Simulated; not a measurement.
Crystal: Ge2Mo.

```
Mo Ge
1.0
    -1.66010    1.66010    4.09319
     1.66010   -1.66010    4.09319
     1.66010    1.66010   -4.09319
Mo Ge
1 2
Direct
  0.00000 0.00000 0.00000
  0.33833 0.33833 0.00000
  0.66167 0.66167 0.00000
```

The cell comes from a database or a generator and needn't be the stable form of this composition.

* Program: an electronic-structure code
* Task: single point
* Functional: PBE
* Potentials or basis: all-electron LAPW, scalar-relativistic
* Cutoff: 260 eV (chosen from the basis error)
* Basis error allowed: 0.001 eV/atom
* k mesh: 11 × 11 × 11
* Occupations: fermi-dirac, width 0.05 eV
* Spin: no spin polarisation

On this cell: pressure 4.0 GPa; largest force 0.105 eV/Å; band gap on the k mesh none (metal or under the smearing width).

The same run follows on a disturbed copy (atoms moved at random, drawn with an rms of 0.05 Å):

```
CELL_PARAMETERS angstrom
-1.66010 1.66010 4.09319
1.66010 -1.66010 4.09319
1.66010 1.66010 -4.09319
ATOMIC_POSITIONS crystal
Mo 0.01634 0.99462 0.00767
Ge 0.33169 0.32600 0.98236
Ge 0.66364 0.66549 0.00999
```

**Question.** What changes?

**Answer.** The energy (extrapolated to zero smearing) moves by +8.7 meV/atom; pressure 4.4 GPa; largest force 0.483 eV/Å; band gap on the k mesh none (metal or under the smearing width).

Forces on the atoms (eV/Å):
```
Mo   0.129 -0.389 -0.211
Ge   0.223  0.335 -0.115
Ge  -0.351  0.054  0.326
```

Stress tensor (GPa, compression positive):
```
 3.65  0.02 -0.20
 0.02  3.60  0.07
-0.20  0.07  5.98
```

Of two timed runs behind this (PBE single point; inputs of 3 atoms), the shorter needed 41 s of wall time and the longer 6.4 min, on 2 threads of Arm Neoverse V1. Launch command: `dft run input.yaml --threads 2 --pin off --max-ram 6144MiB --backend cpu --events-out ev --progress --plain --runs-dir out`. The hosts were shared with other jobs. The program was a development build.
